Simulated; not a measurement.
# WS2 with fluorine replacing S — gradients around a point defect

Defect: fluorine replacing S, cell charge +1, 36 atoms; a supercell of WS2 (space group P6_3/mmc) built from a COD entry, with the ions relaxed around the defect (PBE).

```cif
data_structure
_symmetry_space_group_name_H-M 'P 1'
_symmetry_Int_Tables_number 1
_cell_length_a 6.3600
_cell_length_b 9.5400
_cell_length_c 12.5000
_cell_angle_alpha 90.000
_cell_angle_beta 90.000
_cell_angle_gamma 120.000
_cell_volume 656.82
loop_
_atom_site_label
_atom_site_type_symbol
_atom_site_fract_x
_atom_site_fract_y
_atom_site_fract_z
_atom_site_occupancy
W1 W 0.16680 0.22238 0.24966 1
W2 W 0.16679 0.55560 0.24987 1
W3 W 0.16679 0.88908 0.24996 1
W4 W 0.66671 0.22228 0.24985 1
W5 W 0.66664 0.55562 0.24982 1
W6 W 0.66687 0.88912 0.24996 1
W7 W 0.33357 0.11054 0.74961 1
W8 W 0.33343 0.44466 0.75073 1
W9 W 0.33342 0.77797 0.74633 1
W10 W 0.83230 0.11078 0.74956 1
W11 W 0.83158 0.44201 0.74978 1
W12 W 0.83506 0.77997 0.74784 1
F13 F 0.16699 0.22253 0.64836 1
S14 S 0.16492 0.55133 0.62335 1
S15 S 0.16709 0.89178 0.62188 1
S16 S 0.66576 0.22138 0.62332 1
S17 S 0.66347 0.55304 0.62405 1
S18 S 0.67084 0.89209 0.62186 1
S19 S 0.33342 0.11111 0.12436 1
S20 S 0.33347 0.44466 0.12429 1
S21 S 0.33349 0.77796 0.12456 1
S22 S 0.83327 0.11113 0.12436 1
S23 S 0.83343 0.44453 0.12437 1
S24 S 0.83349 0.77800 0.12447 1
S25 S 0.16600 0.22133 0.87392 1
S26 S 0.17029 0.55729 0.87448 1
S27 S 0.17017 0.88993 0.87377 1
S28 S 0.66263 0.21697 0.87537 1
S29 S 0.66571 0.55737 0.87469 1
S30 S 0.66502 0.89019 0.87370 1
S31 S 0.33326 0.11149 0.37530 1
S32 S 0.33318 0.44420 0.37527 1
S33 S 0.33344 0.77787 0.37538 1
S34 S 0.83401 0.11153 0.37530 1
S35 S 0.83336 0.44450 0.37528 1
S36 S 0.83334 0.77781 0.37534 1
```

Sites (sets of like atoms) are named by element and the number of their first atom in this list.

The defect sits at fractional position (0.1670, 0.2225, 0.6484).

Computed with an electronic-structure code: DFT, PBE, plane waves and PAW, scalar-relativistic, 420 eV cutoff, Γ-centred 4×3×2 k-points, Fermi–Dirac smearing 0.01 eV, cell charge +1.

V_zz is the principal component of the electric field gradient with the largest magnitude, η = (V_xx − V_yy)/V_zz and C_Q = eQV_zz/h.

Moments used: Q(33S) = -69.40 mb. A dash for C_Q marks nuclei without such a moment.

The last gradient column comes from a run on the pure host: its own cell of 6 atoms at the same lattice, PBE, 12×12×3 k-points, ions relaxed with PBE. Small differences can come from the two k-meshes.

Problem. List the sites by distance from the defect with their parameters.

Solution. The run is not spin-polarised.

| site | atoms alike | distance (Å) | V_zz (10²¹ V/m²) | η | C_Q (MHz) | V_zz (η) in the pure host |
| --- | --- | --- | --- | --- | --- | --- |
| F | 1 | 0.00 | -3.88 | 0.03 | – | S -4.57 (0.00) |
| W7 | 1 | 2.24 | 28.3 | 0.78 | – | -17.56 (0.00) |
| W10 | 1 | 2.24 | 28.4 | 0.78 | – | -17.56 (0.00) |
| W8 | 1 | 2.24 | 27.6 | 0.88 | – | -17.56 (0.00) |
| S25 | 1 | 2.82 | -4.87 | 0.03 | 8.18 | -4.57 (0.00) |
| S14 | 1 | 3.16 | -4.38 | 0.35 | 7.34 | -4.57 (0.00) |
| S17 | 1 | 3.17 | -4.59 | 0.29 | 7.70 | -4.57 (0.00) |
| S18 | 1 | 3.17 | -4.20 | 0.26 | 7.05 | -4.57 (0.00) |
| S15 | 1 | 3.17 | -4.22 | 0.28 | 7.09 | -4.57 (0.00) |
| S16 | 1 | 3.19 | -3.93 | 0.47 | 6.60 | -4.57 (0.00) |
| W12 | 1 | 3.86 | -17.89 | 0.11 | – | -17.56 (0.00) |
| W11 | 1 | 3.87 | -18.37 | 0.01 | – | -17.56 (0.00) |
| W3 | 1 | 5.91 | -17.26 | 0.00 | – | -17.56 (0.00) |
| S21 | 1 | 7.68 | -4.40 | 0.01 | 7.38 | -4.57 (0.00) |

The nearest sites are listed, then the nearest (where missing) and the farthest of each element: 14 of 33 sites, with |V_zz| up to 17.40 on the others.

Against the pure host, among the host's own atoms, the gradient tensor moves most on W10 at 2.24 Å, by 29.3 along its most changed direction (V_zz from -17.56 to 28.4, now along another axis); on S21, the farthest listed (7.68 Å), it moves by 0.18. On W7, W10 and W8 the largest value lies along another axis than in the host, so the two V_zz can't be compared directly.

The impurity has 3 W at 2.24 Å.

The defect repeats with the cell of 36 atoms, so it feels its images. S16, W11 and S21 lie about as near to a second image as to the first, so V_zz and η there (zeros too) aren't those beside a lone defect. The shape of the repeated cell lowers the symmetry of the defect's site from 3m to 1, so η and the spread among like neighbours partly reflect the cell. A uniform background compensates the cell's charge. Without spin–orbit coupling the gradients at and beside W can be off by some per cent, at some sites by far more. Where η is near 1 the sign of V_zz means little.

Time and hardware: of two timed runs behind this (inputs of 6 to 36 atoms), the shorter needed 1.9 min of wall time and the longer 4.2 min, on 1 to 4 threads of Arm Neoverse N1 or Arm Neoverse V2. Launch command of the longer: `dft run input.yaml --threads 4 --pin off --max-ram 8192MiB --backend cpu --events-out ev --progress --plain --runs-dir out`. The machines were shared with other jobs. The program was a development build.
